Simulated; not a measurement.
## Sn-119 Mössbauer parameters in SnH8N2Cl6

Cell: a structure deposited in the COD, its atoms then relaxed with PBE in this cell.

Space group Fm-3m (No. 225); a = 10.0640 Å.

| site | Wyckoff | site symmetry | x | y | z |
| --- | --- | --- | --- | --- | --- |
| Sn | 4a | m-3m | 0.0000 | 0.0000 | 0.0000 |
| H | 32f | .3m | 0.3092 | 0.3092 | 0.3092 |
| N | 8c | -43m | 0.2500 | 0.2500 | 0.2500 |
| Cl | 24e | 4m.m | 0.5000 | 0.2449 | 0.5000 |

One atom of each set is listed; the run and its k-mesh use a cell of 17 atoms with edges of 7.12, 7.12, 7.12 Å.

All values are calculated (DFT, PBE, plane waves and PAW, scalar-relativistic, 420 eV cutoff, Γ-centred 5×5×5 k-points, Fermi–Dirac smearing 0.02 eV), not measured.

Isomer shifts (against SnO₂) follow from the electron density at the nucleus, δ = α(ρ − ρ₀), with α = 0.099 mm s⁻¹ a₀³ and ρ₀ = 183191.44 a₀⁻³ from a line fitted to 8 measured compounds at this level of theory (rms miss 0.12 mm/s). ΔE_Q = ½eQV_zz(1 + η²/3)^½ with Q = -0.132 b for the 23.9 keV state.

**Question.** What would the Sn-119 spectrum's parameters be?

**Answer.** 

```tsv
site	atoms	first shell	ρ − ρ₀ (a₀⁻³)	δ (mm/s)	ΔE_Q (mm/s)	η
Sn	1	6 Cl at 2.46 Å	6.8	0.68	0.00	–
```

The shift of Sn is between ionic Sn(IV) and covalent tin.

Timing: the run behind this (17 atoms in its input) took 11 s on one thread of AMD EPYC 9R45 (Zen 5). Command: `dft run input.yaml --threads 1 --pin off --max-ram 2560MiB --backend cpu --events-out ev --progress --plain --runs-dir out`. The host was shared with other jobs. The program was a development build.
